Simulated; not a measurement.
Input for the program (plane-wave DFT, PAW):

```yaml
crystal:
  lattice:
    - [3.8543821038, 0.0, 0.0]
    - [0.0, 4.2673309534, 0.0]
    - [0.0, 0.0, 28.5120361549]
  atoms:
    - { symbol: Ge, position: [0.75, 0.8930670961, 0.2630468045] }
    - { symbol: Se, position: [0.25, 0.4938047795, 0.2724168839] }
    - { symbol: Se, position: [0.75, 0.9938047795, 0.3519000929] }
    - { symbol: Ge, position: [0.25, 0.3930670961, 0.3612701724] }
    - { symbol: Ge, position: [0.75, 0.6069329039, 0.4508883161] }
    - { symbol: Se, position: [0.25, 0.0061952205, 0.4602583955] }
    - { symbol: Se, position: [0.75, 0.5061952205, 0.5397416045] }
    - { symbol: Ge, position: [0.25, 0.1069329039, 0.5491116839] }
    - { symbol: Ge, position: [0.75, 0.8930670961, 0.6387298276] }
    - { symbol: Se, position: [0.25, 0.4938047795, 0.6480999071] }
    - { symbol: Se, position: [0.75, 0.9938047795, 0.7275831161] }
    - { symbol: Ge, position: [0.25, 0.3930670961, 0.7369531955] }
basis:
  ecutwfc: 420
kpoints:
  mp_grid: { grid: [9, 8, 1] }
hamiltonian:
  xc: pbesol
scf:
  occupations: { method: gaussian, width: 0.05 }
  max_iter: 5
output:
  forces: true
  stress: true
  eigenvalues: true
efield:
  axis: 3
  dipole_correction: true
  ramp_width: 0.04
```

Launched with
```bash
dft run input.yaml --threads 1 --pin off --max-ram 2560MiB --backend cpu --events-out ev --progress --plain --runs-dir out
```

Computed with DFT PBEsol, scalar-relativistic, plane waves, PAW.

Abridged output:

```
Pseudopotentials: kind: paw
Pseudopotential: Ge, paw, valence charge 14, recommended cutoff 420 eV (normal)
Pseudopotential: Se, paw, valence charge 16, recommended cutoff 420 eV (normal)
Functional definition: PBEsol
Crystal: 12 atoms, lattice volume = 468.964 Å³
Basis set: ecut = 420 eV, 9221 PW (Γ), exchange–correlation on 54×60×384 points (8 copies of the dense FFT grid, shifted against one another)
Bands: 108, of which v1, the nominal top of the filled ones, is band 90 counted from 1 (89 counted from 0)
Symmetry: 2 space group operations
k-points: 25 of 72 (time reversal used)
Initial density: superposition of atomic densities (neutral atoms: chi_scale 0, normalization atom), corrected by the library's trained network
Initial wavefunctions: pseudopotential atomic-orbital guess
Functional: x = pbesol(κ = 0.804, μ = 0.12345679), c = pbesol(β = 0.046)
SCF iter   1: F=—  HF=-58068.645191 eV  |F-HF|=—  |Δ(HF+E_count)|=         —  Δρ=1.97e-3  dr2=6.09e-2  ethr=1.77e-3  p= 0.000 e·Å  D=-1.92e-16 V/Å  ΔV_dip=0.00 eV  dr2_dipole=1.43e-8  V_vac-E_F(+/−)=4.23/4.23 eV  ⟨swp⟩=6.2  Hψ=9967  notcnv=0  defer=25
efield: sawtooth ramp at fractional position 0.9800 (placed from the atoms, in the widest stretch of the axis that holds none; the zero of the levels goes with the place), width 0.0400; the density the first Hamiltonian is built on has a dipole p =  0.000 e·Å; the dipole correction subtracts the counter field D = -1.92e-16 V/Å, which shifts the + side's vacuum level by +0.00 eV against the − side's; the planar-averaged density in the ramp window peaks in size at 2.7e-5 e/Å³
SCF iter   2: F=—  HF=-58068.640194 eV  |F-HF|=—  |Δ(HF+E_count)|=   5.00e-3  Δρ=1.30e-3  dr2=1.11e-1  ethr=3.39e-5  p=0.000 e·Å  D=2.67e-5 V/Å  ΔV_dip= 0.00 eV  dr2_dipole=2.71e-7  V_vac-E_F(+/−)=4.35/4.35 eV  ⟨swp⟩=2.0  Hψ=3954  notcnv=0  defer=287
SCF iter   3: F=—  HF=-58068.633273 eV  |F-HF|=—  |Δ(HF+E_count)|=   6.92e-3  Δρ=8.22e-4  dr2=3.14e-2  ethr=3.39e-5  p= 0.000 e·Å  D=-3.50e-5 V/Å  ΔV_dip=0.00 eV  dr2_dipole=4.57e-7  V_vac-E_F(+/−)=4.12/4.12 eV  ⟨swp⟩=7.6  Hψ=15501  notcnv=0
SCF iter   4: F=—  HF=-58068.631005 eV  |F-HF|=—  |Δ(HF+E_count)|=   2.27e-3  Δρ=3.82e-4  dr2=3.07e-3  ethr=1.75e-5  p=0.000 e·Å  D=4.86e-5 V/Å  ΔV_dip= 0.00 eV  dr2_dipole=7.45e-7  V_vac-E_F(+/−)=4.15/4.15 eV  ⟨swp⟩=5.7  Hψ=12920  notcnv=0
SCF iter   5: F=—  HF=-58068.630853 eV  |F-HF|=—  |Δ(HF+E_count)|=   1.52e-4  Δρ=1.40e-4  dr2=2.50e-4  ethr=1.71e-6  p=-0.001 e·Å  D=-2.59e-4 V/Å  ΔV_dip=0.01 eV  dr2_dipole=2.23e-5  V_vac-E_F(+/−)=4.14/4.13 eV  ⟨swp⟩=5.4  Hψ=12326  notcnv=0
Error: did not converge after 5 iterations: dr2 = 2.50e-4 (threshold 1.00e-7), under the density mixer `msr1`, which `scf.mixing.algorithm: auto` chose by the deck's other keys (type `scf.mixing.algorithm: msr1` to keep it); raise `scf.max_iter`, which need not help a stalled SCF, or adjust the mixing (`scf.mixing`) or, under a smearing, its width (`scf.occupations.width`, in either direction: another width is another result); this SCF holds its density and magnetisation to the symmetry operations that it keeps, and cannot end on a state that breaks one of them: if the state sought breaks one, re-run with `crystal.symmetry.detect: false`, without `crystal.symmetry.time_reversal: true`, on a  ...
```

The calculation stopped without meeting its thresholds.

Time: 65 s on 1 thread of Intel(R) Xeon(R) 6975P-C (Granite Rapids), with other jobs on the host, peak memory 1.2 GiB.